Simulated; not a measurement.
YSi2Ir2:

```
CELL_PARAMETERS angstrom
-2.02500 2.02500 4.95250
2.02500 -2.02500 4.95250
2.02500 2.02500 -4.95250
ATOMIC_POSITIONS crystal
Ir 0.25000 0.75000 0.50000
Ir 0.75000 0.25000 0.50000
Y 0.00000 0.00000 0.00000
Si 0.62500 0.62500 0.00000
Si 0.37500 0.37500 0.00000
```

Base run:

| Property | Result |
| --- | --- |
| Program | unnamed code |
| Functional | PBEsol |
| Potentials or basis | built-in PAW |
| Cutoff | 420 eV |
| Density cutoff | 1680 eV |
| k mesh | 9 × 9 × 9 |
| Occupations | fermi-dirac, width 0.05 eV |
| Spin | no spin polarisation |

Its results: band gap on the k mesh none (metal or under the smearing width); pressure 0.3 GPa; largest force 0.829 eV/Å.

The run is repeated on the same cell with these changes: functional from PBEsol to r2SCAN; cutoff from 420 eV to 500 eV; density cutoff from 1680 eV to 2000 eV. What comes out?

Band gap on the k mesh none (metal or under the smearing width); pressure 3.0 GPa; largest force 0.729 eV/Å.

Caveats: the PAW data sets come from PBE, with cores solved anew for the run's functional, which leaves a small shift of forces and pressure; the density of states is complete only up to the lowest level of the last band computed.

Not every run made on this cell is shown here.

Time and hardware: of two timed runs behind this (inputs of 5 atoms), the shorter needed 40 s of wall time and the longer 79 s, on 2 threads of Arm Neoverse N1. Launch command: `dft run input.yaml --threads 2 --pin off --max-ram 5632MiB --backend cpu --events-out ev --progress --plain --runs-dir out`. The hosts were shared, so the times are rough. The program was a development build.
